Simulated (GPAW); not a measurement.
The system is BaTiO3.

```
CELL_PARAMETERS angstrom
3.99980 0.00000 0.00000
0.00000 3.99980 0.00000
0.00000 0.00000 4.01800
ATOMIC_POSITIONS crystal
Ba 0.00000 0.00000 0.00000
Ti 0.50000 0.50000 0.49000
O 0.00000 0.50000 0.51700
O 0.50000 0.00000 0.51700
O 0.50000 0.50000 0.01900
```

| Quantity | Value |
| --- | --- |
| Program | GPAW 26.7.0 |
| Task | relaxation of cell and atoms |
| Functional | BLYP |
| Dispersion | D3 |
| Potentials or basis | PAW data sets generated in the run's folder for this functional |
| Cutoff | 800 eV |
| Basis | pw |
| k mesh | 4 × 4 × 4 |
| Occupations | fermi-dirac, width 0.05 eV |
| Spin | no spin polarisation |

At the start: pressure 4.4 GPa; volume 12.86 Å³/atom.

Task: Where does the relaxation end?

Result: Over 17 steps the energy falls by 13.4 meV/atom and the volume is 13.49 Å³/atom (+4.9 %); space group P4mm (No. 99, to 0.05 Å).

The path:
```tsv
step	energy change (eV)	largest force (eV/Å)	pressure (GPa)	volume (Å³)
1	0.0000	0.2859	4.38	64.28
2	-0.0072	0.2556	3.94	64.48
3	-0.0425	0.1067	0.38	66.34
4	-0.0440	0.1010	0.11	66.50
5	-0.0504	0.0941	-0.95	67.08
6	-0.0533	0.1490	-1.21	67.25
7	-0.0564	0.2223	-1.12	67.29
8	-0.0600	0.2162	-0.66	67.24
9	-0.0628	0.1204	0.00	67.17
10	-0.0644	0.0993	0.35	67.17
11	-0.0654	0.0809	0.37	67.21
12	-0.0662	0.0851	0.18	67.32
13	-0.0668	0.0506	-0.04	67.44
14	-0.0671	0.0446	-0.16	67.51
15	-0.0672	0.0373	-0.16	67.52
16	-0.0672	0.0192	-0.10	67.50
17	-0.0672	0.0087	-0.02	67.46
```

Final structure:
```cif
data_structure
_symmetry_space_group_name_H-M 'P 1'
_symmetry_Int_Tables_number 1
_cell_length_a 3.9998
_cell_length_b 3.9998
_cell_length_c 4.2165
_cell_angle_alpha 90.000
_cell_angle_beta 90.000
_cell_angle_gamma 90.000
_cell_volume 67.46
loop_
_atom_site_label
_atom_site_type_symbol
_atom_site_fract_x
_atom_site_fract_y
_atom_site_fract_z
_atom_site_occupancy
Ba1 Ba 0.00000 0.00000 0.98891 1
Ti1 Ti 0.50000 0.50000 0.47161 1
O1 O 0.00000 0.50000 0.52096 1
O2 O 0.50000 0.00000 0.52096 1
O3 O 0.50000 0.50000 0.04060 1
```

Caveat: the k mesh is coarse; the real-space grid changes only in steps as the cell moves.

Time and hardware: the BLYP+D3 cell relaxation behind this (5 atoms in its input) needed 15 min (wall time) on one thread of Arm Neoverse N1. The host was shared with other jobs.
